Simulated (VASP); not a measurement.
Here is a VASP 6.6.1 calculation.

Contents of INCAR:

```
SYSTEM = GaP
PREC = Accurate
ENCUT = 520
EDIFF = 1E-6
ISMEAR = -1
SIGMA = 0.1551
LREAL = .False.
LASPH = .True.
NELM = 60
ALGO = Fast
ISIF = 2
LWAVE = .False.
LCHARG = .False.
GGA = PE
NBANDS = 86
```

Contents of KPOINTS:

```
Automatic mesh
0
Gamma
  2 2 2
  0.5 0.5 0.5
```

Contents of POSCAR:

```
GaP
1.0
    5.5573996886      0.0000000000      5.5573996886
    0.0000000000     -5.5573996886      5.5573996886
    5.5573996886     -5.5573996886      0.0000000000
Ga P
8 8
Direct
    0.0138081665     -0.0100929397      0.5021910707
    0.0101131830      0.4952967492      0.4916513393
    0.4738484989      0.0090107789      0.5043955190
    0.4892145882      0.5209681078      0.4831750730
   -0.0063576496     -0.0047714761      0.0116182034
   -0.0177340133      0.5056546510      0.0146656718
    0.4999904012     -0.0034239934      0.0078776950
    0.4968479243      0.4929192884      0.0080063523
    0.1674919121      0.6192528328      0.1007407297
    0.1264367401      0.1232687117      0.1441948654
    0.6325451105      0.6231009454      0.1201731093
    0.6364795045      0.1270572641      0.1021319379
    0.1329127904      0.6177929774      0.6084474196
    0.1220555544      0.1328206610      0.5947834752
    0.6387460321      0.6407320329      0.6073025496
    0.6313230461      0.1405994789      0.6125927036
```

Potentials or basis: VASP PAW PBE potentials, release 64 (Ga_d, P).

Run with:

```bash
$ cat potpaw_PBE.64/Ga_d/POTCAR potpaw_PBE.64/P/POTCAR > POTCAR
$ mpirun -np 1 vasp_std > vasp.out
```

**Question.** What does it give for the largest force?

**Answer.** 4.200 eV/Å.

**Question.** Predict the pressure.

**Answer.** -0.4 GPa.

**Question.** Estimate the band gap on the k mesh.

**Answer.** 1.12 eV, indirect (least direct gap 1.25 eV).

Forces in eV/Å, atoms in the order of the input:
```
Ga  -1.125  0.307 -1.543
Ga  -0.944  0.208  0.370
Ga   1.044  0.682  1.726
Ga   1.711  0.113  0.289
Ga   0.461  0.589  1.244
Ga   1.054  1.459  1.296
Ga  -0.997  0.643  0.471
Ga   1.143  2.184  2.410
P   -2.404 -2.340 -2.527
P   -1.281  0.964  0.249
P   -0.996 -0.502 -0.418
P    0.600 -1.060 -0.779
P    0.481 -1.409 -0.498
P    1.584 -1.848 -0.237
P   -0.212 -0.044 -1.089
P   -0.119  0.054 -0.963
```

Caveat: forces of over 1 eV/Å show positions far from the minimum, so gaps and moduli don't describe the material at rest. A hybrid or GW would open this gap; PBE tends to underestimate it.

Timing: the PBE single point behind this (16 atoms in its input) took 8.9 min (wall time) on one MPI rank of Intel Xeon 6975P-C (Granite Rapids). The host was shared, so the time is rough.
